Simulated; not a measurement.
Take a crystal in which Na has been replaced by Cs on all its sites, with the cell rescaled by a rough guess (in some cases also distorted within its space group) and nothing relaxed:

```
Cs Cl
1.0
     0.00000    3.44194    3.44194
     3.44194    0.00000    3.44194
     3.44194    3.44194    0.00000
Cs Cl
1 1
Direct
  0.00000 0.00000 0.00000
  0.50000 0.50000 0.50000
```

Computed with an electronic-structure code, DFT PBE, scalar-relativistic, plane waves, PAW.

Plane waves to 420 eV, a k mesh through Γ of 6×6×6 on the computed 2-atom cell and Gaussian smearing (0.02 eV); no spin polarisation.

(1) What pressure does the cell carry?

(2) Is it a metal on this mesh?

(3) What is its energy against the elements in their standard states?

Spin-orbit coupling is left out, which matters for the bands of heavy elements.

Results:

(1) The pressure is 1.3 GPa (positive in compression), so the cell would expand.

(2) No: the gap is 5.05 eV, the least direct gap 5.11 eV.

(3) -1.998 eV/atom at this unrelaxed geometry, with the elements in the same functional.

This rock-salt form isn't the usual stable structure of the compound, though it has been observed.

Run times: 3 timed runs behind this needed 0.86 to 5.9 s of wall time each, on one thread (processor not recorded). Of these: PBE single point, 0.86 s. The program was a development build.
